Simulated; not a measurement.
**Density of states of Bi2TeSe2**

```yaml
crystal:
  lattice:
    - [2.09150, 1.20753, 9.71233]
    - [-2.09150, 1.20753, 9.71233]
    - [0.00000, -2.41506, 9.71233]
  atoms:
    - { symbol: Bi, position: [0.39806, 0.39806, 0.39806] }
    - { symbol: Bi, position: [0.60194, 0.60194, 0.60194] }
    - { symbol: Te, position: [0.00000, 0.00000, 0.00000] }
    - { symbol: Se, position: [0.21160, 0.21160, 0.21160] }
    - { symbol: Se, position: [0.78840, 0.78840, 0.78840] }
```

The cell comes from COD entry 9004849, which wasn't checked; take it as a given geometry.

Spin–orbit coupling is left out, though it moves levels of the heavy atoms by tenths of an eV or more.

The calculation used DFT, PBE, all-electron LAPW, scalar-relativistic.

Numerical set-up: a Γ-centred 6×6×6 k mesh, Fermi–Dirac smearing of 0.01 eV, basis error target 1 meV/atom, no spin polarisation.

(1) Which of the resolved shells contributes most in the top eV of the valence band?

(2) Tabulate the density of states.

Results:

(1) Se 4p, with 61 % of all states there; Te 5p follows with 23 %.

(2) States per eV and cell, averaged over 0.6 eV, from -13.0 to 6.6 eV, with energies (bin centres) from the valence-band top; empty bins are left out. The partial columns, the largest 5 alone, are projections on Löwdin-orthogonalised atomic shells (those that the program's projection atoms carry: the occupied ones and, for some elements, an empty d or f shell; other empty shells have no column), summed over atoms of an element. Weights on diffuse s and p shells depend on that basis and aren't pure angular character.
| E (eV) | total | Se 4p | Bi 6p | Te 5p | Bi 6s | Se 4s |
| --- | --- | --- | --- | --- | --- | --- |
| -12.8 | 2.63 | 0.06 | 0.23 | 0.06 | 0.62 | 1.48 |
| -12.2 | 2.94 | 0.04 | 0.30 | 0.03 | 0.31 | 1.93 |
| -11.6 | 2.44 | 0.02 | 0.26 | 0.02 | 0.23 | 0.84 |
| -11.0 | 1.42 | 0.07 | 0.03 | 0.12 | 1.01 | 0.18 |
| -10.4 | 2.49 | 0.10 | 0.07 | 0.17 | 1.46 | 0.53 |
| -9.8 | 1.40 | 0.06 | 0.05 | 0.05 | 0.72 | 0.17 |
| -9.2 | 0.68 | 0.03 | 0.03 | 0.02 | 0.33 | 0.07 |
| -8.6 | 0.53 | 0.03 | 0.02 | 0.01 | 0.25 | 0.07 |
| -8.0 | 0.16 | 0.01 | 0.00 | 0.00 | 0.08 | 0.03 |
| -5.6 | 0.73 | 0.13 | 0.31 | 0.26 | 0.01 | 0.01 |
| -5.0 | 1.49 | 0.27 | 0.63 | 0.53 | 0.02 | 0.02 |
| -4.4 | 2.46 | 0.51 | 0.97 | 0.88 | 0.04 | 0.04 |
| -3.8 | 3.75 | 1.22 | 1.33 | 1.03 | 0.05 | 0.04 |
| -3.2 | 3.73 | 1.58 | 1.24 | 0.73 | 0.05 | 0.06 |
| -2.6 | 4.99 | 2.60 | 1.47 | 0.66 | 0.07 | 0.07 |
| -2.0 | 2.98 | 1.78 | 0.68 | 0.37 | 0.05 | 0.03 |
| -1.4 | 4.35 | 2.68 | 0.43 | 1.00 | 0.11 | 0.04 |
| -0.8 | 5.07 | 3.08 | 0.28 | 1.19 | 0.37 | 0.03 |
| -0.2 | 0.46 | 0.29 | 0.03 | 0.07 | 0.04 | 0.01 |
| 0.4 | 0.01 | 0.00 | 0.00 | 0.00 | 0.00 | 0.00 |
| 1.0 | 1.33 | 0.35 | 0.78 | 0.02 | 0.02 | 0.05 |
| 1.6 | 5.24 | 1.75 | 2.94 | 0.06 | 0.04 | 0.07 |
| 2.2 | 3.54 | 1.35 | 1.77 | 0.10 | 0.04 | 0.04 |
| 2.8 | 1.50 | 0.26 | 0.83 | 0.27 | 0.01 | 0.03 |
| 3.4 | 3.19 | 0.38 | 1.37 | 0.59 | 0.01 | 0.03 |
| 4.0 | 4.29 | 0.53 | 1.73 | 0.80 | 0.01 | 0.02 |
| 4.6 | 2.81 | 0.26 | 0.79 | 0.40 | 0.00 | 0.01 |
| 5.2 | 1.77 | 0.20 | 0.51 | 0.26 | 0.00 | 0.01 |
| 5.8 | 2.00 | 0.05 | 0.07 | 0.03 | 0.00 | 0.00 |
| 6.4 | 2.55 | 0.02 | 0.03 | 0.00 | 0.00 | 0.00 |

Run time: the run behind this (5 atoms in its input) took 82 s (wall time) on 2 threads (processor not recorded). The program was a development build.
